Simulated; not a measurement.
**Pd3Au: a faulty run and its cure**

Intended: Pd3Au, PBE, plane waves and PAW. The input:

```yaml
crystal:
  lattice:
    - [3.96767809, 0.0, 0.0]
    - [0.0, 3.96767809, 0.0]
    - [0.0, 0.0, 3.96767809]
  atoms:
    - { symbol: Pd, position: [0.5, 0.5, 0.0] }
    - { symbol: Pd, position: [0.5, 0.0, 0.5] }
    - { symbol: Pd, position: [0.0, 0.5, 0.5] }
    - { symbol: Au, position: [0.0, 0.0, 0.0] }
basis:
  ecutwfc: 420
kpoints:
  mp_grid: { grid: [10, 10, 10] }
hamiltonian:
  xc: pbe
scf:
  occupations: { method: gaussian, width: 0.1 }
  max_iter: 2
  convergence: { accept_max_iter: true }
  initial_density: { chi_scale: 0, normalization: atom }
output:
  forces: true
  stress: true
  eigenvalues: true
```

Output, shortened (HF is the Harris–Foulkes energy, dr2 the density residual in eV):

```text
Warning: output.stress: scf.convergence.accept_max_iter lets an SCF close with its threshold on dr2 unmet. What such a close leaves in the stress no threshold then bounds, and a free energy that looks settled does not show it. To mend it, remove scf.convergence.accept_max_iter
Pseudopotential: Pd, paw, valence charge 18, recommended cutoff 420 eV (normal)
Pseudopotential: Au, paw, valence charge 19, recommended cutoff 420 eV (normal)
Crystal: 4 atoms, lattice volume = 62.461 Å³
Basis set: ecut = 420 eV, 1213 PW (Γ), exchange–correlation on 54×54×54 points (8 copies of the dense FFT grid, shifted against one another)
Bands: 44, of which v1, the nominal top of the filled ones, is band 37 counted from 1 (36 counted from 0)
Symmetry: 48 space group operations
Space group: Pm-3m (ITA 221), of the structure as read, at distance tolerance 4.0e-5 Å
k-points: 56 of 1000
Initial density: superposition of atomic densities
SCF iter   1: HF=-34071.528803 eV  Δρ=1.46e-1  dr2=1.49e1
SCF iter   2: F=-34066.445003 eV  HF=-34068.823772 eV  Δρ=6.65e-2  dr2=3.27e0
stopped at the declared iteration budget: scf.max_iter = 2 spent with dr2 = 3.3e0 eV against the standard gate 1.0e-7 eV (scf.convergence.accept_max_iter; the run is reported unconverged — every observable carries the unconverged density's error)
SCF 1 stopped at its iteration budget after 2 iterations (unconverged): F = -34066.445003 eV  dr2 = 3.27e0
SCF stopped at the declared iteration budget after 2 iterations (unconverged)
Free energy (F): -34066.445003 eV
E sigma→0 (E₀):  -34066.432168 eV
Entropy (-TS):   -0.025672 eV (-6.418 meV/atom)
Fermi energy:    20.255799 eV
--- Forces (eV/Å), atoms counted from 1 ---
  atom   1  Pd     0.00000000     0.00000000    -0.00000000
  atom   2  Pd     0.00000000    -0.00000000     0.00000000
  atom   3  Pd    -0.00000000     0.00000000     0.00000000
  atom   4  Au    -0.00000000     0.00000000     0.00000000
--- Stress (GPa, compression-positive) ---
        9.597181      -0.000000       0.000000
       -0.000000       9.597181       0.000000
        0.000000       0.000000       9.597181
  P = ⅓ Tr σ = 9.5972 GPa (95.972 kbar)
```

Question: What is the cause?
A. A Hubbard U on a species that isn't in the cell
B. No empty bands beside a smearing
C. An unconverged density accepted at the iteration limit
D. One k-point for a metal
E. Starting moments far too small

Answer: C. The numbers come from a density that isn't self-consistent. The cure is a higher limit and no acceptance.

Fix (which also takes the starting density of the reference run):

```diff
 scf:
-  max_iter: 2
-  convergence: { accept_max_iter: true }
-  initial_density: { chi_scale: 0, normalization: atom }
```

Result of the mended run: a pressure of 3.56 GPa, no gap.

Run times: of two timed runs behind this (inputs of 4 atoms; 1 unconverged or failed), the shorter lasted 2.3 s of wall time and the longer 3 s, on 2 threads (processor not recorded). The program was a development build.
